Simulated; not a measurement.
# Rb2O: the band gap up the ladder of functionals

One table from this session's results is given with a row withheld; the runs are named, their logs left out.

Code: an electronic-structure code. PAW datasets, plane waves. Computed at 0 K without zero-point motion; spin polarisation is off.

### Starting point

The cell was relaxed beforehand with r2SCAN.

It is cubic, Fm-3m (No. 225); conventional cell a = 6.749 Å, 25.62 Å³ an atom. Near Rb stand 4 O at 2.92 Å; near O stand 8 Rb at 2.92 Å.

Structure file:

```cif
data_structure
_symmetry_space_group_name_H-M 'Fm-3m'
_symmetry_Int_Tables_number 225
_cell_length_a 6.7494
_cell_length_b 6.7494
_cell_length_c 6.7494
_cell_angle_alpha 90.000
_cell_angle_beta 90.000
_cell_angle_gamma 90.000
_cell_volume 307.47
loop_
_atom_site_label
_atom_site_type_symbol
_atom_site_symmetry_multiplicity
_atom_site_Wyckoff_symbol
_atom_site_fract_x
_atom_site_fract_y
_atom_site_fract_z
_atom_site_occupancy
Rb1 Rb 8 c 0.25000 0.75000 0.75000 1
O1 O 4 a 0.00000 0.00000 0.00000 1
```

The first run:

Contents of input.yaml:

```yaml
crystal:
  lattice:
    - [0.0, 3.3747203061, 3.3747203061]
    - [3.3747203061, 0.0, 3.3747203061]
    - [3.3747203061, 3.3747203061, 0.0]
  atoms:
    - { symbol: Rb, position: [0.25, 0.25, 0.25] }
    - { symbol: Rb, position: [0.75, 0.75, 0.75] }
    - { symbol: O, position: [0.0, 0.0, 0.0] }
kpoints:
  mp_grid: { grid: [6, 6, 6] }
  band_path:
    path:
      - [[0.0, 0.0, 0.0], [0.5, 1.358878488768e-34, 0.5], [0.625, 0.25, 0.625]]
      - [[0.375, 0.375, 0.75], [0.0, 0.0, 0.0], [0.5, 0.5, 0.5], [0.5, 0.25, 0.75], [0.5, 1.358878488768e-34, 0.5]]
    npoints: 10
hamiltonian:
  xc: pbe
scf:
  occupations: { method: fermi_dirac, width: 0.02 }
  n_extra_bands: 4
output:
  forces: true
  stress: true
  eigenvalues: true
```

The run is started by

```
dft run input.yaml --threads 2 --pin off --max-ram 2211MiB --backend cpu --events-out ev --progress --plain --runs-dir out
```

Steps of the session up to this table: PBE band path; Single point with r2SCAN; HSE06 at the same geometry; Single point with PBE+SOC; PBE0; LDA at the same geometry; G0W0 on PBE; One-shot GW from PBE; Single point with DDH-PBE0; HSE06+SOC at the same geometry; Single point with Hartree-Fock; LC-ωPBE.

One table of the session follows, with a row left open; its other results are not shown here.

| level | gap (eV) |
| --- | --- |
| PBE | ? |
| r2SCAN | 1.82 |
| HSE06 | 2.68 |
| PBE+SOC | 1.48 |
| PBE0 | 3.40 |
| LDA | 1.28 |
| G0W0@PBE (229 empty bands) | 2.42 |
| G0W0@PBE (569 empty bands) | 2.56 |
| DDH-PBE0 | 3.69 |
| HSE06+SOC | 2.67 |
| Hartree-Fock | 9.55 |
| LC-ωPBE | 7.82 |

Q: Estimate the row for PBE from the others.

**Answer.** gap (eV): 1.49. In the column «gap (eV)» it lies between PBE+SOC (1.48) and r2SCAN (1.82).

Meshes: PBE 6×6×6, r2SCAN 6×6×6, HSE06 4×4×4, PBE+SOC 6×6×6, PBE0 4×4×4, LDA 6×6×6, DDH-PBE0 4×4×4, HSE06+SOC 4×4×4, Hartree-Fock 4×4×4, LC-ωPBE 4×4×4.

LDA gives the least gap, 1.28 eV, and Hartree-Fock the largest, 9.55 eV. Against G0W0@PBE, PBE is short by 1.07 eV, at 58 % of it, and r2SCAN 71 %. PBE0 lies 0.72 eV above HSE06, which differs from it by screening the long-range exchange. Hartree-Fock lies above G0W0@PBE by 7.0 eV. G0W0 values are finite-basis, finite-mesh values.

Limits of these values: Warnings in the runs' records: stress exchange threshold loose, stress scf threshold loose.

Time and hardware: 12 timed runs behind this (inputs of 3 atoms) took 0.88 s to 4.9 min of wall time each (median 20 s), on 2 threads (processor not recorded). For example: LDA single point, 0.88 s; PBE band structure, 1.4 s; r2SCAN single point, 2.4 s; LC-wPBE single point, 11 s; HSE06 single point, 19 s; PBE0 single point, 21 s. Each time covers all that its run computed. The program was a development build.
